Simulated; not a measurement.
**YbNi2 under changes of volume**

One of the cells (14.907 Å³/atom); the others are scaled copies at fixed shape and fractional positions:

```
Yb Ni
1.0
     0.00000    3.54950    3.54950
     3.54950    0.00000    3.54950
     3.54950    3.54950    0.00000
Yb Ni
2 4
Direct
  0.75000 0.75000 0.75000
  0.50000 0.50000 0.50000
  0.12500 0.62500 0.12500
  0.12500 0.12500 0.62500
  0.62500 0.12500 0.12500
  0.12500 0.12500 0.12500
```

| Item | Value |
| --- | --- |
| Program | unnamed code |
| Functional | BLYP |
| Dispersion | D4 |
| Potentials or basis | built-in PAW |
| Cutoff | 420 eV (not typed: the program's choice for these potentials) |
| k mesh | 7 × 7 × 7 |
| Occupations | fermi-dirac, width 0.05 eV |
| Spin | collinear spin, ferromagnetic start |
| Starting moments | [1.0, 1.0, 1.0, 1.0, 1.0, 1.0] μB |

```tsv
volume (Å³/atom)	energy over the lowest point (meV/atom)	pressure (GPa)
14.012	?	?
14.310	8.89	5.1
14.609	2.08	2.4
14.907	0.00	0.0
15.205	2.13	-2.1
15.503	8.01	-4.0
15.801	17.22	-5.7
```

Q: What does the run at 14.012 Å³/atom give?

A: Energy over the lowest point 21.01 meV/atom; pressure 8.2 GPa.

Worked out: A Birch-Murnaghan fit of order 3 (a polynomial in V^(-2/3)) to the other rows has its minimum at 14.90 Å³/atom with B0 = V·E''(V) = 113 GPa and B' = 4.7. It gives 20.98 meV/atom at 14.012 Å³/atom, against the run's 21.01, and -dE/dV = 8.0 GPa, against 8.2.

Energies are extrapolated to zero smearing.

Caveats: without U or exact exchange the f levels are misplaced, which can close gaps and shift moments and volumes; pairwise dispersion overbinds metals, which lowers pressure and volume; the PAW data sets come from PBE, with cores solved anew for the run's functional, which leaves a small shift of forces and pressure; the starting moments weren't kept.

Run times: 7 timed runs behind this (BLYP+D4 single point; inputs of 6 atoms) needed 22 to 25 s of wall time each (median 23 s), on 2 threads of Arm Neoverse V2. Launch command: `dft run input.yaml --threads 2 --pin off --max-ram 5120MiB --backend cpu --events-out ev --progress --plain --runs-dir out`. The hosts were shared, so the times are rough. The program was a development build.
